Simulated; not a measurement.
Predict the output of the script below (unnamed code's Python interface).

Script `kconv_in2au.py`:
```python
'''k-point test for In2Au.'''

import warnings

import dft as az


def main() -> None:
    warnings.simplefilter('ignore', az.DeckWarning)

    system = (
        az.Lattice.fcc(6.502)
        .space_group(225)
        .atom('In', (0.25, 0.75, 0.75))
        .atom('Au', (0.0, 0.0, 0.0))
        .primitive()
    )

    model = (
        system.calculation()
        .functional('pbe')
        .pseudopotentials('paw')
        .occupations('Methfessel-Paxton', width=0.1)
        .forces()
        .stress()
    )

    rows = []
    for value in [1.0, 0.6, 0.4, 0.3]:
        report = model.kpoints(spacing=value).run(threads=1, pin='off').report
        rows.append((value, report['free_energy_ev'] / len(report['lattice']['sites']), report['n_iterations'], sum(report['stress_gpa'][i][i] for i in range(3)) / 3, max(abs(f) for row in report['forces_ev_ang'] for f in row), report['n_kpoints']))

    print('spacing (1/A)   F/atom (eV)    iterations       P (GPa)  max force (eV/A)      k-points')
    for row in rows:
        print(f'{str(row[0]):>12s}  {row[1]:12.5f}  {row[2]:12d}  {row[3]:12.3f}  {row[4]:16.4f}  {row[5]:12d}')

    # the last row is the reference
    for row in rows[:-1]:
        shift = 1000 * (row[1] - rows[-1][1])
        print(f'{row[0]}: {shift:+.2f} meV/atom' + ('  (within 1 meV)' if abs(shift) < 1 else ''))


if __name__ == '__main__':
    main()
```

```console
$ python kconv_in2au.py
spacing (1/A)   F/atom (eV)    iterations       P (GPa)  max force (eV/A)      k-points
         1.0   -8114.73999            11        11.007            0.0000             3
         0.6   -8115.17642             7         5.527            0.0000             4
         0.4   -8115.21137             6         5.999            0.0000            10
         0.3   -8115.21970             6         6.008            0.0000            16
1.0: +479.71 meV/atom
0.6: +43.29 meV/atom
0.4: +8.34 meV/atom
```

Forces vanish by symmetry here and test nothing. Pressure is positive in compression. Spin-orbit coupling, which matters for elements this heavy, is left out. At these settings the cell as given stands under about 6 GPa, so it isn't at this functional's equilibrium volume. The structure is a deposited one; some such entries were measured under pressure or heat, so a shift against it needn't be the functional's error alone. Shifts are counted from the finest mesh, which is itself no proven limit. Cost: of the order of 4 core-seconds.

(Lines on the test bed's own set-up are left out of the output.)
